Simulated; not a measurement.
A plane-wave DFT run (scalar-relativistic PAW potentials unless the input names others): input and command.

```yaml
crystal:
  lattice:
    - [3.9732055433, 2.29393129, 3.2437951379]
    - [-3.9732055433, 2.29393129, 3.2437951379]
    - [0.0, -4.5878625799, 3.2437951379]
  atoms:
    - { symbol: Cs, position: [0.5, 0.5, 0.5] }
    - { symbol: Pb, position: [0.0, 0.0, 0.0] }
    - { symbol: Cl, position: [0.5, 0.0001652038, 0.9998347962] }
    - { symbol: Cl, position: [0.0001652038, 0.9998347962, 0.5] }
    - { symbol: Cl, position: [0.9998347962, 0.5, 0.0001652038] }
basis:
  ecutwfc: 420
kpoints:
  mp_grid: { grid: [6, 6, 6] }
hamiltonian:
  xc: pbesol
  pseudopotentials: { kind: nc }
scf:
  occupations: { method: gaussian, width: 0.05 }
  max_iter: 80
output:
  forces: true
  eigenvalues: true
  stress: true
magnetization:
  spin_polarized: true
  spin_orbit: true
```

```bash
dft run input.yaml --threads 1 --pin off --max-ram 2560MiB --backend cpu --events-out ev --progress --plain --runs-dir out
```

Question: Will this input run?

Answer: The program refuses it, because of spin-orbit coupling on scalar files and without noncollinear: true (magnetization: not typed → {"spin_polarized": true, "spin_orbit": true}; hamiltonian.pseudopotentials: not typed → {"kind": "nc"}). Without those keys it is accepted.

Abridged log:
```
Error: 2 input errors — fix all and re-run
  1. inconsistent input (magnetization.spin_orbit, magnetization.noncollinear): true requires noncollinear: true — spin–orbit coupling acts on 2-spinor wavefunctions; set both flags
  2. inconsistent input (magnetization.spin_orbit, hamiltonian.pseudopotentials.kind): true requires a fully-relativistic hamiltonian.pseudopotentials.kind (nc_fr or paw_fr), or kind: all_electron without datasets and paw, which then solves Dirac's equation on LAPW. paw_fr resolves this project's PAW files (source: dft) by j as it reads them
```